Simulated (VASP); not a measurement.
# MoSe2 (R3m) in VASP: a series of runs, part 2 of 2

VASP 6.6.1.

## 3. Band structure, PBE, spin-orbit coupling, no magnetisation

Contents of INCAR:

```
PREC     = Accurate       # precision mode
ENCUT    = 520            # plane-wave cutoff, eV
EDIFF    = 1E-6           # SCF threshold, eV
ISMEAR   = -1             # smearing method
SIGMA    = 0.05           # smearing width, eV
LREAL    = False          # projectors in reciprocal space
LASPH    = True           # aspherical terms in the spheres
NELM     = 100            # most SCF steps
ALGO     = Fast           # electronic algorithm
ISIF     = 2              # what is computed and relaxed
LWAVE    = False          # write WAVECAR
LCHARG   = False          # write CHGCAR
MAGMOM   = 0 0 0 0 0 0 0 0 0 # initial moments
LORBIT   = 11             # projections on sites
LSORBIT  = True           # spin-orbit coupling
GGA_COMPAT= False        
LMAXMIX  = 4              # l up to which the mixer works
GGA      = PE             # functional
NBANDS   = 39             # bands
```

Contents of KPOINTS:

```
regular mesh
0
Gamma
  7 7 7
```

Contents of POSCAR:

```
MoSe2
1.0
    1.6600684646      0.9584409749      6.8597863850
   -1.6600684646      0.9584409749      6.8597863850
    0.0000000000     -1.9168819498      6.8597863850
Mo Se
1 2
Direct
    0.6667599600      0.6667599600      0.6667599600
    0.2530624500      0.2530624500      0.2530624500
    0.4138445900      0.4138445900      0.4138445900
```

Contents of KPOINTS_OPT:

```
path GLB1,BZGX,QFP1Z,LP
15
line-mode
reciprocal
 0.0000000000  0.0000000000  0.0000000000  G
 0.5000000000  0.0000000000  0.0000000000  L

 0.5000000000  0.0000000000  0.0000000000  L
 0.5000000000  0.1796808914 -0.1796808914  B1

 0.8203191086  0.5000000000  0.1796808914  B
 0.5000000000  0.5000000000  0.5000000000  Z

 0.5000000000  0.5000000000  0.5000000000  Z
 0.0000000000  0.0000000000  0.0000000000  G

 0.0000000000  0.0000000000  0.0000000000  G
 0.3398404457  0.0000000000 -0.3398404457  X

 0.6601595543  0.3398404457  0.0000000000  Q
 0.5000000000  0.5000000000  0.0000000000  F

 0.5000000000  0.5000000000  0.0000000000  F
 0.6601595543  0.6601595543  0.1796808914  P1

 0.6601595543  0.6601595543  0.1796808914  P1
 0.5000000000  0.5000000000  0.5000000000  Z

 0.5000000000  0.0000000000  0.0000000000  L
 0.8203191086  0.3398404457  0.3398404457  P
```

Potentials or basis: VASP PAW PBE potentials, release 64 (Mo_sv, Se).

On the command line:

```console
$ cat potpaw_PBE.64/Mo_sv/POTCAR potpaw_PBE.64/Se/POTCAR > POTCAR
$ mpirun -np 1 vasp_ncl > vasp.out
```

OUTCAR:

```text
PREC = Accurate
   ENCUT = 520
   EDIFF = 1E-6
   ISMEAR = -1
   LREAL = False
   LASPH = True
   NELM = 100
   ISIF = 2
   LORBIT = 11
   LSORBIT = True
   GGA = PE

 ion  position               nearest neighbor table
   1  0.667  0.667  0.667-   2 2.53   2 2.53   2 2.53   3 2.53   3 2.53   3 2.53
   2  0.253  0.253  0.253-   1 2.53   1 2.53   1 2.53
   3  0.414  0.414  0.414-   1 2.53   1 2.53   1 2.53

  LATTYP: Found a trigonal (rhomboedric) cell.
 ALAT       =     7.1225771781
 COS(alpha) =     0.8913555196

  Lattice vectors:

 A1 = (   1.6600684646,   0.9584409749,   6.8597863850)
 A2 = (  -1.6600684646,   0.9584409749,   6.8597863850)
 A3 = (   0.0000000000,  -1.9168819498,   6.8597863850)

Analysis of symmetry for initial positions (statically):
=====================================================================
 Subroutine PRICEL returns:
 Original cell was already a primitive cell.

 Routine SETGRP: Setting up the symmetry group for a
 trigonal (rhombohedral) supercell.

 Subroutine GETGRP returns: Found  6 space group operations
 (whereof  6 operations were pure point group operations)
 out of a pool of 12 trial point group operations.

The static configuration has the point symmetry C_3v.

Analysis of symmetry for dynamics (positions and initial velocities):
=====================================================================
 Subroutine PRICEL returns:
 Original cell was already a primitive cell.

 Routine SETGRP: Setting up the symmetry group for a
 trigonal (rhombohedral) supercell.

 Subroutine GETGRP returns: Found  6 space group operations
 (whereof  6 operations were pure point group operations)
 out of a pool of 12 trial point group operations.

The dynamic configuration has the point symmetry C_3v.

Analysis of structural, dynamic, and magnetic symmetry:
=====================================================================
 Subroutine PRICEL returns:
[... 1180 lines left out ...]
      0.00000      0.00000     13.72149         0.000000     -0.000000      0.020898
      0.00000      0.00000      5.20786         0.000000      0.000000     -0.260659
      0.00000      0.00000      8.51666         0.000000     -0.000000      0.239761
 -----------------------------------------------------------------------------------
    total drift:                                0.000000      0.000000      0.000154

  FREE ENERGIE OF THE ION-ELECTRON SYSTEM (eV)
  ---------------------------------------------------
  free  energy   TOTEN  =       -20.1160747656 eV

  energy  without entropy=      -20.1160745489  energy(sigma->0) =      -20.11607466

 Spin-Orbit-Coupling matrix elements

 Ion:    1  E_soc:     -0.1974993
 l=   1
     0.0000000    -0.0298475    -0.0298440
    -0.0298475     0.0000000    -0.0298475
    -0.0298440    -0.0298475     0.0000000
 l=   2
     0.0000000    -0.0005346     0.0000000    -0.0005346    -0.0028690
    -0.0005346     0.0000000    -0.0018569    -0.0004892    -0.0005346
     0.0000000    -0.0018569     0.0000000    -0.0018569     0.0000000
    -0.0005346    -0.0004892    -0.0018569     0.0000000    -0.0005346
    -0.0028690    -0.0005346     0.0000000    -0.0005346     0.0000000
 l=   3
     0.0000000     0.0000000     0.0000000     0.0000000     0.0000000     0.0000000     0.0000000
     0.0000000     0.0000000     0.0000000     0.0000000     0.0000000     0.0000000     0.0000000
     0.0000000     0.0000000     0.0000000     0.0000000     0.0000000     0.0000000     0.0000000
     0.0000000     0.0000000     0.0000000     0.0000000     0.0000000     0.0000000     0.0000000
[... 29 lines left out ...]
 l=   2
     0.0000000     0.0000008     0.0000000     0.0000008    -0.0000051
     0.0000008     0.0000000    -0.0000009     0.0000068     0.0000008
     0.0000000    -0.0000009     0.0000000    -0.0000009     0.0000000
     0.0000008     0.0000068    -0.0000009     0.0000000     0.0000008
    -0.0000051     0.0000008     0.0000000     0.0000008     0.0000000
 l=   3
     0.0000000     0.0000000     0.0000000     0.0000000     0.0000000     0.0000000     0.0000000
     0.0000000     0.0000000     0.0000000     0.0000000     0.0000000     0.0000000     0.0000000
     0.0000000     0.0000000     0.0000000     0.0000000     0.0000000     0.0000000     0.0000000
     0.0000000     0.0000000     0.0000000     0.0000000     0.0000000     0.0000000     0.0000000
     0.0000000     0.0000000     0.0000000     0.0000000     0.0000000     0.0000000     0.0000000
     0.0000000     0.0000000     0.0000000     0.0000000     0.0000000     0.0000000     0.0000000
     0.0000000     0.0000000     0.0000000     0.0000000     0.0000000     0.0000000     0.0000000

 total charge

# of ion       s       p       d       tot
------------------------------------------
    1        2.272   6.184   3.939  12.395
    2        1.478   2.329   0.062   3.869
    3        1.478   2.328   0.062   3.868
--------------------------------------------------
tot          5.228  10.841   4.063  20.133

 magnetization (x)

# of ion       s       p       d       tot
------------------------------------------
    1        0.000   0.000   0.000   0.000
    2       -0.000   0.000   0.000   0.000
    3        0.000   0.000   0.000   0.000
--------------------------------------------------
tot         -0.000   0.000   0.000   0.000

 magnetization (y)

# of ion       s       p       d       tot
------------------------------------------
    1        0.000   0.000   0.000   0.000
    2        0.000   0.000   0.000   0.000
    3       -0.000  -0.000   0.000  -0.000
--------------------------------------------------
tot          0.000   0.000   0.000   0.000

 magnetization (z)

# of ion       s       p       d       tot
------------------------------------------
    1        0.000   0.000   0.000   0.000
    2        0.000   0.000   0.000   0.000
    3        0.000   0.000   0.000   0.000
--------------------------------------------------
tot          0.000   0.000   0.000   0.000
```

Wall time 41 min (1 thread of Intel Xeon 6975P-C (Granite Rapids), shared host); peak memory 1.1 GiB.

What came out:

```
Free energy                                           : -20.1161 eV
Pressure                                              : 1.6 GPa
Largest force                                         : 0.261 eV/Å
Valence electrons inside the program's atomic spheres : Mo 12.39; Se 3.87
```

Forces in eV/Å, atoms in the order of the input:
```
Mo   0.000  0.000  0.021
Se   0.000  0.000 -0.261
Se   0.000  0.000  0.240
```
